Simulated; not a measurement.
How much do the gradients of CuS depend on the method?

Cell: a structure deposited in the COD whose atoms were relaxed with PBE, the cell held.

```
Cu S
1.0
     1.88150   -3.28400    0.00000
     1.88150    3.28400    0.00000
     0.00000    0.00000   16.22500
Cu S
6 6
Direct
  0.60637 0.39363 0.75000
  0.39363 0.60637 0.25000
  0.65697 0.34303 0.10821
  0.34303 0.65697 0.60821
  0.34303 0.65697 0.89179
  0.65697 0.34303 0.39179
  0.72446 0.27554 0.25000
  0.27554 0.72446 0.75000
  0.99186 0.00814 0.06498
  0.00814 0.99186 0.56498
  0.00814 0.99186 0.93502
  0.99186 0.00814 0.43502
```

Atom numbers follow the list; atoms alike are taken as one site, whose name carries the number of the first.

First run. The numbers come from a DFT calculation (PBE, plane waves and PAW, scalar-relativistic, collinear spin, 420 eV cutoff, Γ-centred 14×14×3 k-points, Fermi–Dirac smearing 0.05 eV). Start moments as typed (μB): 1 on each Cu, none on the rest.

```
site  atom  V_zz (10²¹ V/m²)     η
 Cu1     1              4.24  0.21
 Cu3     3              0.77  0.43
  S7     7             -0.94  0.64
  S9     9             19.30  0.05
```

Second run. The same atoms and settings, except that the functional is LDA.

Task: What does the second run give?

Result: 

| site | atom | V_zz | η | change of V_zz |
| --- | --- | --- | --- | --- |
| Cu1 | 1 | 4.12 | 0.21 | -0.12 |
| Cu3 | 3 | 0.73 | 0.39 | -0.04 |
| S7 | 7 | -0.96 | 0.68 | -0.02 |
| S9 | 9 | 18.94 | 0.05 | -0.36 |

The largest change of V_zz is on S9, from 19.30 to 18.94. In per cent, |V_zz| changes by -3 on Cu, -2 on S (all sites that start above 2).

With no gap above 0.1 eV, as in a metal, the gradients can converge slowly in k. The start moments die out, and the run ends without spin.
For the second run: At this cell the LDA pressure is -6 GPa, so with LDA the cell would shrink if it were relaxed.

Timing: of two timed runs behind this (inputs of 12 atoms), the shorter took 77 s of wall time and the longer 5 min, on 4 threads of Intel Xeon 6975P-C (Granite Rapids). Launch command: `dft run input.yaml --threads 4 --pin off --max-ram 8192MiB --backend cpu --events-out ev --progress --plain --runs-dir out`. The hosts were shared with other jobs. The program was a development build.
